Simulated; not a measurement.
## AlNi: strain energy, fitted

AlNi, P4/mmm, a = 2.860 Å, c = 2.870 Å. The structure is a Materials Project entry; whether it is the stable form wasn't checked. The program: r2SCAN, PAW, 500 eV, Γ-centred 18×18×18 mesh on 2 atoms, Gaussian smearing 0.10 eV; no spin polarisation. Series: strain along c alone, the other axes held, atoms fixed by symmetry; x is the strain in per cent. y is the free energy over the unstrained cell, V0 = 11.737 Å³/atom.

| x (%) | y (meV/atom) |
| --- | --- |
| -3.0 | 7.72 |
| -2.0 | 3.20 |
| -1.0 | 0.71 |
| 0.0 | 0.00 |
| 1.0 | 0.92 |
| 2.0 | 3.36 |
| 3.0 | ? |

**Question.** Fit y = c2 x² + c3 x³ to the other rows, turn c2 into a modulus, and predict the missing energy.

**Answer.** Least squares on the rows shown. y = 0.8389 x² − 0.003604 x³. In eV per unit strain² c2 is 8.389; this is C33 with relaxed ions (E = ½ C33 V0 ε²): 2 × 8.389 × 160.2 / (11.737) = 229 GPa. The unstrained cell keeps some stress along the strain, worth a slope of 0.13 meV/atom per %, which the form leaves out. With a term in x⁴ added, the coefficient of x² becomes 0.7704, 8 % less, which shows how far this figure hangs on the form. At x = 3.0 the fit asked for gives 7.45 meV/atom. The run gave 7.25 meV/atom, so the fit is 0.20 meV/atom too high, within twice the rms miss on the fitted rows (0.11 meV/atom).

Cost: 7 runs of about 1.6 core-minutes in all, on Intel Xeon 6975P-C (Granite Rapids) (shared hosts).